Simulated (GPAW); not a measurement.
Runs of GPAW 26.7.0 on CoO. Symmetry: I4/mmm, No. 139, tetragonal system. Conventional cell: a = 3.016 Å, b = 3.016 Å, c = 4.215 Å, α = 90.00°, β = 90.00°, γ = 90.00°. Co (site symmetry 4/mmm) is surrounded by 6 O at 2.11 to 2.13 Å. O (site symmetry 4/mmm) is surrounded by 6 Co at 2.11 to 2.13 Å. 

```tsv
task	level	potentials or basis	spin	U	cell	k mesh	smearing	optimizer	fmax	max steps	convergence	gap on the mesh (eV)	pressure (GPa)	moment (μB)	relaxed volume (Å³/atom)
single point	PBE+U	GPAW PAW data sets (gpaw-data 1.2.1), pw	collinear, ferromagnetic start	Co d U = 8 eV	as given	12 × 12 × 12	fermi-dirac 0.05 eV	-	-	-	-	none	6.0	3.00	-
relaxation of cell and atoms	PBEsol+D4	PAW data sets generated in the run's folder for this functional, pw	collinear, ferromagnetic start	-	relaxed	9 × 9 × 9	fermi-dirac 0.05 eV	BFGS	0.02 eV/Å	60	density=1e-05 forces=0.0001	none	0.2	2.74	9.01
single point	PBE+U	GPAW PAW data sets (gpaw-data 1.2.1), pw	collinear, ferromagnetic start	Co d U = 3 eV	as given	12 × 12 × 12	fermi-dirac 0.05 eV	-	-	-	-	none	3.5	3.00	-
single point	PBE	GPAW PAW data sets (gpaw-data 1.2.1), pw	collinear, ferromagnetic start	-	as given	12 × 12 × 12	fermi-dirac 0.05 eV	-	-	-	-	none	(c)	2.92	-
relaxation of cell and atoms	PBEsol+D3(BJ)	PAW data sets generated in the run's folder for this functional, pw	collinear, ferromagnetic start	-	relaxed	9 × 9 × 9	fermi-dirac 0.05 eV	BFGS	0.02 eV/Å	60	density=1e-05 forces=0.0001	none	0.2	2.73	8.94
single point	PBE+U	GPAW PAW data sets (gpaw-data 1.2.1), pw	collinear, ferromagnetic start	Co d U = 1 eV	as given	12 × 12 × 12	fermi-dirac 0.05 eV	-	-	-	-	none	2.4	3.00	-
single point	LDA+U	the program's PAW data sets (release 1.2.1) made for this functional, pw	collinear, random start	Co d U = 3 eV	as given	9 × 9 × 9	gaussian 0.05 eV	-	-	-	-	none	-27.8	1.00	-
single point	LDA+U	the program's PAW data sets (release 1.2.1) made for this functional, pw	collinear, ferromagnetic start	Co d U = 3 eV	as given	9 × 9 × 9	gaussian 0.05 eV	-	-	-	-	none	-13.4	3.00	-
single point	PBE+U	GPAW PAW data sets (gpaw-data 1.2.1), pw	collinear, zero start	Co d U = 4 eV	as given	9 × 9 × 9	gaussian 0.05 eV	-	-	-	-	none	-14.8	0.00	-
relaxation of cell and atoms	PBEsol	PAW data sets generated in the run's folder for this functional, pw	collinear, ferromagnetic start	-	relaxed	9 × 9 × 9	fermi-dirac 0.05 eV	BFGS	0.02 eV/Å	60	density=1e-05 forces=0.0001	none	-0.2	2.76	(b)
single point	PBE+U	GPAW PAW data sets (gpaw-data 1.2.1), pw	collinear, ferromagnetic start	Co d U = 5 eV	as given	12 × 12 × 12	fermi-dirac 0.05 eV	-	-	-	-	none	(a)	3.00	-
single point	PBE+U	GPAW PAW data sets (gpaw-data 1.2.1), pw	collinear, ferromagnetic start	Co d U = 2 eV	as given	12 × 12 × 12	fermi-dirac 0.05 eV	-	-	-	-	none	3.0	3.00	-
```

Alike in all rows: cutoff (eV) 800.

Task: Fill in the values left out.

Result: (a) 4.5; (b) 9.12; (c) 0.6.

Caveats: a cell with one magnetic atom can't hold antiferromagnetic order, which such compounds often take (some runs); semilocal functionals often make such compounds metallic where correlation or magnetic order opens a gap, which also shifts bond lengths (some runs); each step starts from the last one's moments, so a moment once lost doesn't come back (some runs); the real-space grid changes only in steps as the cell moves (some runs); pairwise dispersion overbinds metals, which lowers pressure and volume (some runs); the run has no moments, though such compounds are often magnetic (some runs); a magnetic state may lie lower (some runs).

A k mesh can miss the band edges.

A gap of «none» marks a metal or a gap under the smearing width.

Not every run made on this cell is shown here.

Wall times with 2 atoms in the input: LDA+U single point (2 runs), 47 to 52 s each; PBE+U single point (6 runs), 68 s to 2.3 min each; PBE single point, 1.8 min; PBEsol cell relaxation, 4 min; PBEsol+D3(BJ) cell relaxation, 6 min; PBEsol+D4 cell relaxation, 8.7 min. They ran on one thread of Arm Neoverse V1 or Arm Neoverse V2. The times give a sense of scale, and aren't a controlled comparison. The hosts were shared with other jobs.
